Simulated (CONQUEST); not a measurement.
The system is CdTe.

```
CELL_PARAMETERS angstrom
4.53255 0.00000 0.00000
0.00000 4.53255 0.00000
0.00000 0.00000 6.41000
ATOMIC_POSITIONS crystal
Te 0.49310 0.00097 0.74204
Te 0.99310 0.50097 0.24204
Cd 0.49575 0.50158 0.50336
Cd 0.99575 0.00158 0.00336
```

The cell isn't the ideal one: atoms moved at random, drawn with an rms of 0.05 Å.

Base run:

- Program: CONQUEST 1.3
- Functional: PBE
- Potentials or basis: PseudoDojo NC PBE, SZ, linear scaling with L range 14 bohr, grid cutoff 120 Ha
- Occupations: none (density matrix without k points)
- Spin: no spin polarisation

Its results: pressure 12.9 GPa; largest force 0.504 eV/Å.

Problem. The run is repeated on the same cell with these changes: potentials or basis from PseudoDojo NC PBE, SZ, linear scaling with L range 14 bohr, grid cutoff 120 Ha to PseudoDojo NC PBE, SZ, grid cutoff 120 Ha; occupations from none (density matrix without k points) to fermi-dirac, width 0.05 eV. What comes out?

Solution. Pressure 10.3 GPa; largest force 0.513 eV/Å.

Caveats: the atomic basis is small; the basis of atomic orbitals isn't converged, which shifts pressures, moduli and gaps; the density matrix is cut off at a finite range, which raises the energy and shifts forces and pressure (some runs).

Timing: of two timed runs behind this (PBE single point), the shorter needed 10 s of wall time and the longer 68 s, on one thread of Intel Xeon 6975P-C (Granite Rapids). Launch command: `OMP_NUM_THREADS=1 Conquest`. The hosts were shared, so the times are rough.
